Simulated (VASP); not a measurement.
# GaAs (Pmm2) in VASP: notebook, part 2 of 2

VASP 6.6.1. The steps go on from the part before.

## Step 4: Single point, PBEsol

INCAR reads:

```
SYSTEM = GaAs
PREC = Accurate ; ENCUT = 800
EDIFF = 1E-6 ; ISMEAR = -5
SIGMA = 0.05 ; LREAL = .FALSE.
LASPH = .TRUE. ; NELM = 100
ALGO = Normal ; ISIF = 2
LWAVE = .FALSE. ; LCHARG = .FALSE.
GGA = PS ; NBANDS = 16
ADDGRID = .FALSE.
```

KPOINTS reads:

```
Automatic mesh
0
G
  12 6 12
  0 0 0
```

POSCAR reads:

```
GaAs
1.0
    2.6750630000      0.0000000000      0.0000000000
    0.0000000000      5.2694780000      0.0000000000
    0.0000000000      0.0000000000      2.8221000000
As Ga
1 1
Direct
    0.0141310000      0.0026390000     -0.0361220000
   -0.0024510000      0.4976780000      0.6388620000
```

Potentials or basis: VASP PAW PBE potentials, release 64 (As, Ga_h).

On the command line:

```sh
cat potpaw_PBE.64/As/POTCAR potpaw_PBE.64/Ga_h/POTCAR > POTCAR
mpirun -np 1 vasp_std > vasp.out
```

OUTCAR:

```text
SYSTEM = GaAs
   PREC = Accurate
   ENCUT = 800
   EDIFF = 1E-6
   ISMEAR = -5
   LREAL = .FALSE.
   LASPH = .TRUE.
   NELM = 100
   ISIF = 2
   GGA = PS

 Found    436 irreducible k-points:

 Following reciprocal coordinates:
            Coordinates               Weight
  0.000000  0.000000  0.000000      1.000000
  0.083333  0.000000  0.000000      2.000000
  0.166667  0.000000  0.000000      2.000000
  0.250000  0.000000  0.000000      2.000000
  0.333333  0.000000  0.000000      2.000000
  0.416667  0.000000  0.000000      2.000000
   k-points           NKPTS =    436   k-points in BZ     NKDIM =    436   number of bands    NBANDS=     16
[... 176 lines left out ...]
      6      -4.7897      2.00000
[... 8 lines left out ...]
     15      20.0376      0.00000
     16      20.4276      0.00000

 [... further k-points ...]
[... 5 lines left out ...]
  --------------------------------------------------------------------------------------
  -------------------------------------------------------------------------------------
  Total       -0.7276279     -0.5751847     -1.2094385      0.0101526     -0.0320099     -0.0182172
  in kB      -29.3052818    -23.1656168    -48.7102517      0.4088985     -1.2892016     -0.7337010
  external PRESSURE =     -33.7270501 kB  Pullay stress =       0.0000000 kB

 VOLUME and BASIS-vectors are now :
 -----------------------------------------------------------------------------
  energy-cutoff  :      800.00
  volume of cell :       39.78
      direct lattice vectors                 reciprocal lattice vectors
     2.675063000  0.000000000  0.000000000     0.373822972  0.000000000  0.000000000
     0.000000000  5.269478000  0.000000000     0.000000000  0.189772118  0.000000000
     0.000000000  0.000000000  2.822100000     0.000000000  0.000000000  0.354346054

 POSITION                                       TOTAL-FORCE (eV/Angst)
 -----------------------------------------------------------------------------------
      0.03780      0.01391      2.72016        -0.014249     -0.039644     -0.046222
      2.66851      2.62250      1.80293         0.014249      0.039644      0.046222
 -----------------------------------------------------------------------------------
    total drift:                                0.000269     -0.001715      0.000397

  FREE ENERGIE OF THE ION-ELECTRON SYSTEM (eV)
  ---------------------------------------------------
  free  energy   TOTEN  =        -8.2909911273 eV

  energy  without entropy=       -8.2909911273  energy(sigma->0) =       -8.29099113
```

OSZICAR:

```text
N       E                     dE             d eps       ncg     rms          rms(c)
DAV:   1     0.119502712769E+03    0.11950E+03   -0.12122E+04 13960   0.184E+03
DAV:   2    -0.176078525187E+01   -0.12126E+03   -0.11689E+03 14768   0.378E+02
DAV:   3    -0.820934935150E+01   -0.64486E+01   -0.63813E+01 18608   0.790E+01
DAV:   4    -0.833042990506E+01   -0.12108E+00   -0.12117E+00 16608   0.113E+01
DAV:   5    -0.833429487386E+01   -0.38650E-02   -0.38699E-02 19664   0.183E+00    0.225E+00
DAV:   6    -0.829759094506E+01    0.36704E-01   -0.88927E-02 18304   0.633E+00    0.125E+00
DAV:   7    -0.829151021991E+01    0.60807E-02   -0.10296E-02 20960   0.104E+00    0.369E-01
DAV:   8    -0.829101878019E+01    0.49144E-03   -0.12353E-03 16288   0.436E-01    0.527E-02
DAV:   9    -0.829101623358E+01    0.25466E-05   -0.59985E-05 18056   0.899E-02    0.277E-02
DAV:  10    -0.829099078356E+01    0.25450E-04   -0.96871E-06 15968   0.267E-02    0.334E-03
DAV:  11    -0.829098899382E+01    0.17897E-05   -0.63641E-07  9968   0.583E-03    0.167E-03
DAV:  12    -0.829099086381E+01   -0.18700E-05   -0.12344E-07  8288   0.335E-03    0.388E-04
DAV:  13    -0.829099112730E+01   -0.26349E-06   -0.31766E-08  7784   0.200E-03
   1 F= -.82909911E+01 E0= -.82909911E+01  d E =0.000000E+00
```

These settings aren't checked as converged: the numbers below hold their error.

Results:

```yaml
Free_energy: -8.2910 eV
Pressure: -3.4 GPa
Largest_force: 0.063 eV/Å
Band_gap_on_the_k_mesh: none (metal or under the smearing width)
```

Caveat: the PAW data sets were made with another functional, which shifts forces and pressure a little; tetrahedron occupations give inexact forces and stress in metals.

## Step 5: Single point, PBEsol

INCAR: that of step 4 with these lines changed.

```diff
@@ -1,4 +1,4 @@
 SYSTEM = GaAs
-PREC = Accurate ; ENCUT = 800
-EDIFF = 1E-6 ; ISMEAR = -5
+PREC = Accurate ; ENCUT = 900
+EDIFF = 1E-6 ; ISMEAR = 0
 SIGMA = 0.05 ; LREAL = .FALSE.
```

KPOINTS is that of step 4.

POSCAR reads:

```
GaAs
1.0
    2.6750630000      0.0000000000      0.0000000000
    0.0000000000      5.2694780000      0.0000000000
    0.0000000000      0.0000000000      2.8221000000
As Ga
1 1
Direct
    0.0000000000      0.0000000000      0.0006130000
    0.0000000000      0.5000000000      0.6493870000
```

On the command line:

```sh
cat potpaw_PBE.64/As/POTCAR potpaw_PBE.64/Ga_h/POTCAR > POTCAR
mpirun -np 1 vasp_std > vasp.out
```

Hardware: 1 thread of Intel Xeon 6975P-C (Granite Rapids), shared host.

These settings aren't checked as converged: the numbers below hold their error.

Results:

* Free energy: -8.2936 eV
* Pressure: -3.5 GPa
* Largest force: 0.077 eV/Å
* Band gap on the k mesh: none (metal or under the smearing width)

Caveat: the PAW data sets were made with another functional, which shifts forces and pressure a little.

## Step 6: Single point, PBEsol

INCAR is that of step 5.

KPOINTS is that of step 5.

POSCAR reads:

```
GaAs
1.0
    2.6750630000      0.0000000000      0.0000000000
    0.0000000000      5.2694780000      0.0000000000
    0.0000000000      0.0000000000      2.8221000000
As Ga
1 1
Direct
    0.0141310000      0.0026390000     -0.0361220000
   -0.0024510000      0.4976780000      0.6388620000
```

Potentials or basis: VASP PAW PBE potentials, release 64 (As, Ga_h).

On the command line:

```sh
cat potpaw_PBE.64/As/POTCAR potpaw_PBE.64/Ga_h/POTCAR > POTCAR
mpirun -np 1 vasp_std > vasp.out
```

OUTCAR:

```text
SYSTEM = GaAs
   PREC = Accurate
   ENCUT = 900
   EDIFF = 1E-6
   ISMEAR = 0
   LREAL = .FALSE.
   LASPH = .TRUE.
   NELM = 100
   ISIF = 2
   GGA = PS

 Found    436 irreducible k-points:

 Following reciprocal coordinates:
            Coordinates               Weight
  0.000000  0.000000  0.000000      1.000000
  0.083333  0.000000  0.000000      2.000000
  0.166667  0.000000  0.000000      2.000000
  0.250000  0.000000  0.000000      2.000000
  0.333333  0.000000  0.000000      2.000000
  0.416667  0.000000  0.000000      2.000000
   k-points           NKPTS =    436   k-points in BZ     NKDIM =    436   number of bands    NBANDS=     16
   number of dos      NEDOS =    301   number of ions     NIONS =      2
   total plane-waves  NPLWV =  42336
   dimension x,y,z NGX =    28 NGY =   54 NGZ =   28
   dimension x,y,z NGXF=    56 NGYF=  108 NGZF=   56
   ions per type =               1   1
   NGX,Y,Z   is equivalent  to a cutoff of  17.40, 17.04, 16.49 a.u.
   NGXF,Y,Z  is equivalent  to a cutoff of  34.80, 34.07, 32.99 a.u.
 SYSTEM =  GaAs
   PREC   = accura    normal or accurate (medium, high low for compatibility)
   ISTART =      0    job   : 0-new  1-cont  2-samecut
   ICHARG =      2    charge: 1-file 2-atom 10-const
   ISPIN  =      1    spin polarized calculation?
   LNONCOLLINEAR =      F non collinear calculations
   LSORBIT =      F    spin-orbit coupling
   LASPH  =      T    aspherical Exc in radial PAW
   ENCUT  =  900.0 eV  66.15 Ry    8.13 a.u.   6.54 12.89  6.90*2*pi/ulx,y,z
   NELM   =    100;   NELMIN=  2; NELMDL= -5     # of ELM steps
[... 53 lines left out ...]
 cond. band min:       5.8909723761   @ k =   0.4167   0.5000   0.4167
 fundamental gap:      0.0011410928
 Fermi energy:         5.8901204552

 k-point     1 :       0.0000    0.0000    0.0000
  band No.  band energies     occupation
      1      -9.0686      2.00000
      2      -8.9680      2.00000
      3      -8.7046      2.00000
      4      -8.6368      2.00000
      5      -8.5833      2.00000
      6      -7.7957      2.00000
[... 91 lines left out ...]
      3      -8.7378      2.00000
      4      -8.6852      2.00000
      5      -8.6491      2.00000
      6      -4.8013      2.00000
[... 8 lines left out ...]
     15      20.0381      0.00000
     16      20.4266      0.00000

 [... further k-points ...]
[... 5 lines left out ...]
  --------------------------------------------------------------------------------------
  -------------------------------------------------------------------------------------
  Total       -0.3666810     -0.6204427     -1.5078403     -0.0001573     -0.0209458      0.0107196
  in kB      -14.7681113    -24.9883891    -60.7284114     -0.0063351     -0.8435924      0.4317336
  external PRESSURE =     -33.4949706 kB  Pullay stress =       0.0000000 kB

 VOLUME and BASIS-vectors are now :
 -----------------------------------------------------------------------------
  energy-cutoff  :      900.00
  volume of cell :       39.78
      direct lattice vectors                 reciprocal lattice vectors
     2.675063000  0.000000000  0.000000000     0.373822972  0.000000000  0.000000000
     0.000000000  5.269478000  0.000000000     0.000000000  0.189772118  0.000000000
     0.000000000  0.000000000  2.822100000     0.000000000  0.000000000  0.354346054

 POSITION                                       TOTAL-FORCE (eV/Angst)
 -----------------------------------------------------------------------------------
      0.03780      0.01391      2.72016        -0.014660     -0.054410     -0.068645
      2.66851      2.62250      1.80293         0.014660      0.054410      0.068645
 -----------------------------------------------------------------------------------
    total drift:                                0.000347      0.000210      0.001018

  FREE ENERGIE OF THE ION-ELECTRON SYSTEM (eV)
  ---------------------------------------------------
  free  energy   TOTEN  =        -8.2979794494 eV

  energy  without entropy=       -8.2969481348  energy(sigma->0) =       -8.29746379
```

stdout:

```text
POSCAR found type information on POSCAR AsGa
 POSCAR found :  2 types and       2 ions
 scaLAPACK will be used
 -----------------------------------------------------------------------------
|                                                                             |
|                                                                             |
|     You enforced a specific xc type in the INCAR file but a different       |
|     I HOPE YOU KNOW WHAT YOU ARE DOING!                                     |
|                                                                             |
 -----------------------------------------------------------------------------

 LDA part: xc-table for (Slater+PW92), standard interpolation
 POSCAR, INCAR and KPOINTS ok, starting setup
 FFT: planning ... GRIDC
 FFT: planning ... GRID_SOFT
 FFT: planning ... GRID
 WAVECAR not read
 entering main loop
```

Hardware: 1 thread of Intel Xeon 6975P-C (Granite Rapids), shared host.

These settings aren't checked as converged: the numbers below hold their error.

Results:

| Quantity | Value |
| --- | --- |
| Free energy | -8.2980 eV |
| Pressure | -3.3 GPa |
| Largest force | 0.089 eV/Å |
| Band gap on the k mesh | none (metal or under the smearing width) |

Caveat: the PAW data sets were made with another functional, which shifts forces and pressure a little.
